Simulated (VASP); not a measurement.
# GeSe2 (I-42d) in VASP: notebook, part 2 of 2

VASP 6.6.1. The steps go on from the part before.

## (3) Relaxation of cell and atoms, PBE

This run uses another cell than the first one, of 28.11 Å³/atom, 0.952 times its volume.

INCAR reads:

```
SYSTEM = GeSe2
PREC = Accurate ; ENCUT = 600
EDIFF = 1E-6 ; ISMEAR = 0
SIGMA = 0.02 ; LREAL = .FALSE.
LASPH = .TRUE. ; NELM = 100
ALGO = Fast ; ISIF = 3
LWAVE = .FALSE. ; LCHARG = .FALSE.
GGA = PE ; IBRION = 2
NSW = 100 ; EDIFFG = -0.005
```

KPOINTS reads:

```
regular mesh
0
G
  6 6 6
  0 0 0
```

POSCAR reads:

```
GeSe2
1.0
   -2.9683150457      2.9683150457      4.7856540259
    2.9683150457     -2.9683150457      4.7856540259
    2.9683150457      2.9683150457     -4.7856540259
Ge Se
2 4
Direct
    0.7500000000      0.2500000000      0.5000000000
    0.0000000000      0.0000000000      0.0000000000
    0.6370432200      0.6250000000      0.5120432200
    0.3750000000      0.8870432200      0.0120432200
    0.8750000000      0.3629567800      0.9879567800
    0.1129567800      0.1250000000      0.4879567800
```

Potentials or basis: VASP PAW PBE potentials, release 64 (Ge_d, Se).

Command:

```sh
$ cat potpaw_PBE.64/Ge_d/POTCAR potpaw_PBE.64/Se/POTCAR > POTCAR
$ mpirun -np 1 vasp_std > vasp.out
```

OUTCAR:

```text
SYSTEM = GeSe2
   PREC = Accurate
   ENCUT = 600
   EDIFF = 1E-6
   ISMEAR = 0
   LREAL = .FALSE.
   LASPH = .TRUE.
   NELM = 100
   ISIF = 3
   GGA = PE
   IBRION = 2
   NSW = 100
   EDIFFG = -0.005

 ion  position               nearest neighbor table
   1  0.750  0.250  0.500-   3 2.37   4 2.37   5 2.37   6 2.37
   2  0.000  0.000  0.000-   3 2.37   4 2.37   5 2.37   6 2.37
   3  0.637  0.625  0.512-   1 2.37   2 2.37
   4  0.375  0.887  0.012-   1 2.37   2 2.37
   5  0.875  0.363  0.988-   1 2.37   2 2.37
   6  0.113  0.125  0.488-   1 2.37   2 2.37

  LATTYP: Found a body centered tetragonal cell.
 ALAT       =     5.9366300914
 C/A-ratio  =     1.6122459888

  Lattice vectors:

 A1 = (  -2.9683150457,   2.9683150457,   4.7856540259)
 A2 = (   2.9683150457,  -2.9683150457,   4.7856540259)
 A3 = (   2.9683150457,   2.9683150457,  -4.7856540259)

Analysis of symmetry for initial positions (statically):
=====================================================================
 Subroutine PRICEL returns:
 Original cell was already a primitive cell.

 Routine SETGRP: Setting up the symmetry group for a
 body centered tetragonal supercell.

 Subroutine GETGRP returns: Found  8 space group operations
 (whereof  4 operations were pure point group operations)
 out of a pool of 16 trial point group operations.

The static configuration has the point symmetry S_4 .
 The point group associated with its full space group is D_2d.

Analysis of symmetry for dynamics (positions and initial velocities):
=====================================================================
 Subroutine PRICEL returns:
 Original cell was already a primitive cell.

 Routine SETGRP: Setting up the symmetry group for a
 body centered tetragonal supercell.

 Subroutine GETGRP returns: Found  8 space group operations
 (whereof  4 operations were pure point group operations)
 out of a pool of 16 trial point group operations.

The dynamic configuration has the point symmetry S_4 .
 The point group associated with its full space group is D_2d.

 Subroutine INISYM returns: Found  8 space group operations
 (whereof  4 operations are pure point group operations),
 and found     1 'primitive' translations

----------------------------------------------------------------------------------------

                                     Primitive cell

  volume of cell :     168.6636

  direct lattice vectors                    reciprocal lattice vectors
    -2.968315046  2.968315046  4.785654026     0.000000000  0.168445732  0.104478927
     2.968315046 -2.968315046  4.785654026     0.168445732  0.000000000  0.104478927
     2.968315046  2.968315046 -4.785654026     0.168445732  0.168445732  0.000000000

  length of vectors
     6.365867802  6.365867802  6.365867802     0.198216576  0.198216576  0.238218238

  position of ions in fractional coordinates (direct lattice)
     0.750000000  0.250000000  0.500000000
     0.000000000  0.000000000  0.000000000
     0.637043220  0.625000000  0.512043220
     0.375000000  0.887043220  0.012043220
     0.875000000  0.362956780  0.987956780
[... 76 lines left out ...]
   ISPIN  =      1    spin polarized calculation?
   LNONCOLLINEAR =      F non collinear calculations
   LSORBIT =      F    spin-orbit coupling
   LASPH  =      T    aspherical Exc in radial PAW
   ENCUT  =  600.0 eV  44.10 Ry    6.64 a.u.  12.71 12.71 12.71*2*pi/ulx,y,z
   NELM   =    100;   NELMIN=  2; NELMDL= -5     # of ELM steps
   EDIFF  = 0.1E-05   stopping-criterion for ELM
   LREAL  =      F    real-space projection
   EDIFFG = -.5E-02   stopping-criterion for IOM
   NSW    =    100    number of steps for IOM
   IBRION =      2    ionic relax: 0-MD 1-quasi-New 2-CG
   NFREE  =      1    steps in history (QN), initial steepest desc. (CG)
   ISIF   =      3    stress and relaxation
   ISYM   =      2    0-nonsym 1-usesym 2-fastsym
   POTIM  = 0.5000    time-step for ionic-motion
   TEBEG  =    0.0;   TEEND  =   0.0 temperature during run
   PSTRESS=    0.0 pullay stress
   NELECT =      52.0000    total number of electrons
   NUPDOWN=      -1.0000    fix difference up-down
   EMIN   =  10.00;   EMAX   =-10.00  energy-range for DOS
   EFERMI =   0.00;   METHOD = LEGACY
   ISMEAR =     0;   SIGMA  =   0.02  broadening in eV -4-tet -1-fermi 0-gaus
   EFERMI_NEDOS =   21; number of points for ismear=-14 and -15
   IALGO  =     68    algorithm
   IMIX   =      4    mixing-type and parameters
     AMIX     =   0.40;   BMIX     =  1.00
     AMIX_MAG =   1.60;   BMIX_MAG =  1.00
  volume/ion in A,a.u.               =      28.11       189.70
  Fermi-wavevector in a.u.,A,eV,Ry     =   1.105950  2.089943 16.641633  1.223126
  Thomas-Fermi vector in A             =   2.242444
   LORBIT       =      0    0 simple, 1 ext, 2 COOP (PROOUT), +10 PAW based schemes
   GGA     = PE    functional components
   LHFCALC =     F    Hartree Fock is set to
   AEXX    =    0.0000 exact exchange contribution
   IVDW    =     0    specifies the selected vdW correction
   LEPSILON=     F    determine dielectric tensor
   LRPA    =     F    only Hartree local field effects (RPA)
 conjugate gradient relaxation of ions
 non-spin polarized calculation
 RMM-DIIS sequential band-by-band and
 Gauss-broadening in eV      SIGMA  =   0.02
  energy-cutoff  :      600.00
  volume of cell :      168.66
 maximum number of plane-waves:      5692
 NGX is ok and might be reduce to    54
   NGX = 25   NGY = 25   NGZ = 25

--------------------------------------- Ionic step        1  -------------------------------------------

 number of electron      52.0000014 magnetization

 Free energy of the ion-electron system (eV)
  ---------------------------------------------------
  ext. energy  EPLUGINS =         0.00000000
  ---------------------------------------------------
  free energy    TOTEN  =       -24.53714539 eV

  energy without entropy =      -24.53714539  energy(sigma->0) =      -24.53714539

------------------------ aborting loop because EDIFF is reached ----------------------------------------

  FORCE on cell =-STRESS in cart. coord.  units (eV):
  Direction    XX          YY          ZZ          XY          YZ          ZX
  --------------------------------------------------------------------------------------
  -------------------------------------------------------------------------------------
  Total        2.4867548      2.4867548      1.9006703      0.0000000     -0.0000000      0.0000000
  in kB       23.6223046     23.6223046     18.0549416      0.0000000     -0.0000000      0.0000000
  external PRESSURE =      21.7665170 kB  Pullay stress =       0.0000000 kB
[... 101 lines left out ...]
  FREE ENERGIE OF THE ION-ELECTRON SYSTEM (eV)
  ---------------------------------------------------
  free  energy   TOTEN  =       -24.5790008139 eV

  energy  without entropy=      -24.5790008139  energy(sigma->0) =      -24.57900081

[... ionic steps 4 to 20 ...]

--------------------------------------- Ionic step       21  -------------------------------------------

 number of electron      51.9999988 magnetization

------------------------ aborting loop because EDIFF is reached ----------------------------------------
[... 75 lines left out ...]
--------------------------------------- Ionic step       23  -------------------------------------------

 number of electron      51.9999988 magnetization

 Free energy of the ion-electron system (eV)
  ---------------------------------------------------
  ext. energy  EPLUGINS =         0.00000000
  ---------------------------------------------------
  free energy    TOTEN  =       -24.58334677 eV

  energy without entropy =      -24.58334677  energy(sigma->0) =      -24.58334677

 E-fermi :   1.4933     XC(G=0):  -8.4152

 val. band max:        1.4025695513   @ k =   0.0000   0.0000   0.0000
 cond. band min:       3.0355377099   @ k =   0.5000   0.5000   0.5000
 fundamental gap:      1.6329681586
 Fermi energy:         1.4932688600

 k-point     1 :       0.0000    0.0000    0.0000
  band No.  band energies     occupation
      1     -23.2476      2.00000
      2     -23.2410      2.00000
      3     -23.2410      2.00000
      4     -23.2372      2.00000
      5     -23.2300      2.00000
      6     -23.2300      2.00000
[... 805 lines left out ...]
     30       5.1295      0.00000
     31       5.3424      0.00000

 [... further k-points ...]

------------------------ aborting loop because EDIFF is reached ----------------------------------------

  FORCE on cell =-STRESS in cart. coord.  units (eV):
  Direction    XX          YY          ZZ          XY          YZ          ZX
  --------------------------------------------------------------------------------------
  -------------------------------------------------------------------------------------
  Total       -0.0147971     -0.0147971      0.0261059      0.0000000      0.0000000      0.0000000
  in kB       -0.1334639     -0.1334639      0.2354647      0.0000000      0.0000000      0.0000000
  external PRESSURE =      -0.0104877 kB  Pullay stress =       0.0000000 kB
[... 21 lines left out ...]
  FREE ENERGIE OF THE ION-ELECTRON SYSTEM (eV)
  ---------------------------------------------------
  free  energy   TOTEN  =       -24.5833467689 eV

  energy  without entropy=      -24.5833467689  energy(sigma->0) =      -24.58334677

 reached required accuracy - stopping structural energy minimisation
```

Run time: 28 min. Hardware: 1 thread of Intel Xeon 6975P-C (Granite Rapids), shared host; peak memory 0.53 GiB.

What came out:

```yaml
Free_energy: -24.5833 eV
Relaxed_volume: 29.61 Å³/atom
Relaxed_cell: a = 6.453 Å, b = 6.453 Å, c = 6.453 Å, α = 123.86°, β = 123.86°, γ = 83.44°
Space_group_after_relaxing_to_0.05_Å: I-42d (No. 122)
Energy_gained_by_relaxing: 7.7 meV/atom
Ionic_steps: 23
Pressure_after_relaxing: 0.0 GPa
Largest_force_after_relaxing: 0.005 eV/Å
Band_gap_on_the_k_mesh: 1.63 eV, indirect (least direct gap 1.67 eV)
```

Forces in eV/Å, atoms in the order of the input:
```
Ge   0.000  0.000  0.000
Ge   0.000  0.000  0.000
Se   0.000  0.005  0.000
Se   0.005  0.000  0.000
Se  -0.005  0.000  0.000
Se   0.000 -0.005  0.000
```

Step by step:
```
step  energy change (eV)  largest force (eV/Å)  pressure (GPa)  volume (Å³)
   1              0.0000                0.3080            2.18       168.66
   2             -0.0233                0.2910           -1.20       178.16
   3             -0.0419                0.0608            0.04       174.23
   4             -0.0418                0.0543            0.13       174.11
   5             -0.0427                0.0464            0.09       174.48
   6             -0.0445                0.0227            0.06       175.58
   7             -0.0442                0.0230           -0.01       177.78
   8             -0.0450                0.0035            0.04       176.48
   9             -0.0451                0.0228           -0.06       176.87
  10             -0.0451                0.0245           -0.09       176.91
  11             -0.0452                0.0245           -0.07       176.94
  12             -0.0453                0.0246           -0.07       176.97
  13             -0.0454                0.0247           -0.08       177.03
  14             -0.0457                0.0261           -0.04       177.16
  15             -0.0459                0.0269           -0.08       177.41
  16             -0.0460                0.0278           -0.05       177.52
  17             -0.0460                0.0285           -0.09       177.74
  18             -0.0460                0.0156            0.13       177.26
  19             -0.0461                0.0065            0.02       177.50
  20             -0.0461                0.0060            0.02       177.50
  21             -0.0462                0.0052           -0.01       177.59
  22             -0.0462                0.0049           -0.02       177.60
  23             -0.0462                0.0047            0.00       177.63
```

Final structure:
```
Ge Se
1.0
    -3.03647    3.03647    4.81643
     3.03647   -3.03647    4.81643
     3.03647    3.03647   -4.81643
Ge Se
2 4
Cartesian
  0.0000 3.0365 2.4082
  0.0000 0.0000 0.0000
  1.5182 1.6160 3.6123
  1.6160 -1.5182 6.0205
  1.4205 4.5547 1.2041
  1.5182 1.4205 -1.2041
```

Levels at points of the mesh, in eV from the valence-band top:
```csv
k point,band 22,band 23,band 24,band 25,band 26,band 27,band 28,band 29,band 30,band 31
"(0.00, 0.00, 0.00)",-1.68,-1.57,-0.36,-0.36,0.00,1.67,2.48,2.79,4.39,4.39
"(0.50, 0.00, 0.00)",-2.15,-0.99,-0.89,-0.53,-0.29,2.17,2.30,3.85,4.05,4.88
"(0.50, 0.50, 0.00)",-1.97,-0.81,-0.81,-0.26,-0.26,1.89,1.89,3.81,3.81,4.45
"(0.50, 0.50, 0.50)",-2.01,-1.77,-1.77,-0.37,-0.37,1.63,1.63,3.06,3.06,4.55
```

A k mesh can miss the band edges.
